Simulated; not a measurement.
## Si: competing structures

The calculation used DFT r2SCAN, scalar-relativistic, plane waves, PAW. Settings: cutoff 500 eV, Γ-centred meshes no coarser than 0.19 Å⁻¹ for metals and 0.3 Å⁻¹ for insulators (2π included), Gaussian smearing.

Temperature and zero-point effects are left out. Only the structures computed here compete, so a lower one can exist. For metals, differences of a few meV/atom aren't resolved. No run is spin-polarised.

| # | started from | space group | atoms | V (Å³/atom) | ΔE (meV/atom) | gap on mesh (eV) |
| --- | --- | --- | --- | --- | --- | --- |
| 1 | database cell | Fd-3m (No. 227) | 2 | 20.2 | 0 | 0.78 |
| 2 | database cell | P6_3/mmc (No. 194) | 4 | 20.2 | 13 | 0.61 |
| 3 | database cell | C2/m (No. 12) | 8 | 21.0 | 82 | 0.42 |
| 4 | database cell | Cmcm (No. 63) | 12 | 21.7 | 110 | 0.70 |
| 5 | database cell | I4/mmm (No. 139) | 4 | 21.3 | 117 | 0.48 |
| 6 | database cell | Ia-3 (No. 206) | 8 | 18.4 | 186 | 0.00 |
| 7 | database cell | R-3 (No. 148) | 8 | 18.2 | 196 | 0.17 |
| 8 | database cell | Im-3m (No. 229) | 6 | 25.1 | 270 | 0.27 |
| 9 | black phosphorus type, changed | Cmce (No. 64) | 4 | 17.6 | 400 | 0.00 |
| 10 | beta-tin type | I4_1/amd (No. 141) | 2 | 15.2 | 426 | 0.00 |
| 11 | simple hexagonal type | P6/mmm (No. 191) | 1 | 14.9 | 439 | 0.00 |
| 12 | alpha-gallium type | Cmce (No. 64) | 4 | 16.8 | 459 | 0.00 |
| 13 | simple cubic type | Pm-3m (No. 221) | 1 | 16.1 | 473 | 0.00 |
| 14 | samarium (9R) type, changed | R-3m (No. 166) | 3 | 16.2 | 501 | 0.00 |
| 15 | alpha-boron type, changed | R-3m (No. 166) | 12 | 18.4 | 610 | 0.00 |
| 16 | hcp type | P6_3/mmc (No. 194) | 2 | 13.7 | 691 | 0.00 |
| 17 | omega type | P6/mmm (No. 191) | 3 | 14.3 | 704 | 0.00 |
| 18 | indium (bct) type | I4/mmm (No. 139) | 1 | 14.5 | 724 | 0.00 |
| 19 | fcc type | Fm-3m (No. 225) | 1 | 13.8 | 733 | 0.00 |
| 20 | bcc type | Im-3m (No. 229) | 1 | 14.1 | 734 | 0.00 |
| 21 | beta-tungsten (A15) type | Pm-3n (No. 223) | 8 | 14.1 | 806 | 0.00 |

The lowest structure: Space group Fd-3m (No. 227), cubic, a = 5.444 Å. Around Si lie 4 Si at 2.36 Å.

```xyz
2
Lattice="0.0000 2.7221 2.7221 2.7221 0.0000 2.7221 2.7221 2.7221 0.0000" Properties=species:S:1:pos:R:3 pbc="T T T"
Si    1.3610    1.3610    1.3610
Si    0.0000    0.0000    0.0000
```

The second: Space group P6_3/mmc (No. 194), hexagonal, a = 3.832 Å, c = 6.342 Å. Si has 4 Si at 2.35–2.37 Å.

Problem. Which structure would take over first under pressure, if all were incompressible?

Solution. Number 11, P6/mmm (No. 191), has the least ΔE/ΔV: 439 meV/atom over 20.17 − 14.94 Å³/atom, about 13 GPa. This crude estimate ignores compression.

Timing: 53 of the runs behind this (r2SCAN cell relaxation) took 0.68 s to 5.6 min of wall time each (median 9 s), on 1 to 8 threads of various AMD EPYC, Arm Neoverse and Intel Xeon processors (where recorded). Some hosts were shared, and the program was a development build.
